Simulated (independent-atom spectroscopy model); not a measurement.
## SrZrS₃: microprobe k-ratios

Material: SrZrS₃, density 3.958 g/cm³ (from a DFT-relaxed cell). Simulated microprobe data: single-scattering Monte Carlo (8000 tracks, Dirac elastic cross sections, Joy-Luo stopping), k-ratios against notional pure-element standards, absorption on the way out, no fluorescence or Coster-Kronig feeding. H to Be give no line.

Input settings:

```yaml
task: "epma"
elements: ["Sr", "Zr", "S"]
counts: [1, 1, 3]
density: 3.958   # g/cm^3
beam_energy: 10.0   # keV
take_off_angle: 40   # deg
```

Beam 10 keV at normal incidence, take-off angle 40°.

```
 line  mass share (%)  k-ratio  k / mass fraction  escaping fraction  mean depth (nm)
Sr Lα            31.9    0.296               0.93               0.90              210
Zr Lα            33.2    0.281               0.85               0.83              210
 S Kα            35.0    0.330               0.94               0.79              210
```

Run: 0.51 s of CPU time on 1 thread of Intel(R) Xeon(R) Processor @ 2.60GHz (shared host), peak memory 0.87 GiB. The time includes the standards where they had not yet been cached.
